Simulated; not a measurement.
## SiC2N4: Electric field gradients

The cell is a computed structure from the Materials Project (it need not be an observed phase).

```cif
data_SiC2N4
_symmetry_space_group_name_H-M 'Pn-3m:1'
_symmetry_Int_Tables_number 224
_cell_length_a 6.6844
_cell_length_b 6.6844
_cell_length_c 6.6844
_cell_angle_alpha 90.000
_cell_angle_beta 90.000
_cell_angle_gamma 90.000
loop_
_atom_site_label
_atom_site_type_symbol
_atom_site_symmetry_multiplicity
_atom_site_Wyckoff_symbol
_atom_site_fract_x
_atom_site_fract_y
_atom_site_fract_z
Si Si 2 a 0.5000 0.5000 0.5000
C C 4 c 0.7500 0.2500 0.2500
N N 8 e 0.1455 0.8545 0.1455
```

One atom of each set is listed.

All values are calculated (DFT, PBE, plane waves and PAW (field gradients read without the response of the frozen cores, which leaves them typically 4 to 6 % off), scalar-relativistic, 420 eV cutoff, Γ-centred 4×4×4 k-points, Fermi–Dirac smearing 0.02 eV), not measured.

V_zz is the principal component of the electric field gradient with the largest magnitude, η = (V_xx − V_yy)/V_zz and C_Q = eQV_zz/h.

¹⁴N: I = 1, Q = 20.44 mb. Q values from Pyykkö, Mol. Phys. 116, 1328 (2018).

(1) What field gradients does the calculation give at each kind of site?

Answers

(1) 

```tsv
site	atoms	first shell	V_xx, V_yy, V_zz (10²¹ V/m²)	η	C_Q (MHz)
Si	2	4 N at 1.69 Å	0.00, 0.00, 0.00	–	–
C	4	2 N at 1.21 Å, angle 180°	1.20, 1.20, -2.41	0.00	–
N	8	1 C at 1.21 Å, 1 Si at 1.69 Å, angle 180°	-2.35, -2.35, 4.70	0.00	2.32
```

An axis of threefold or higher order runs through C and N, so V_zz lies along it and η is zero. Si sits on a cubic site, where every gradient vanishes.

Si, C have no stable isotope with a ground-state quadrupole moment in the table, so no C_Q is given.

A run of the calculation behind this (14 atoms in its input) took 6 s (wall time) on one thread of AMD EPYC 9R14 (Zen 4), with a peak memory of 0.54 GiB. The command was `dft run input.yaml --threads 1 --pin off --max-ram 3072MiB --backend cpu --events-out ev --progress --plain --runs-dir out`. The host was shared, so the time is rough. The program was a development build.
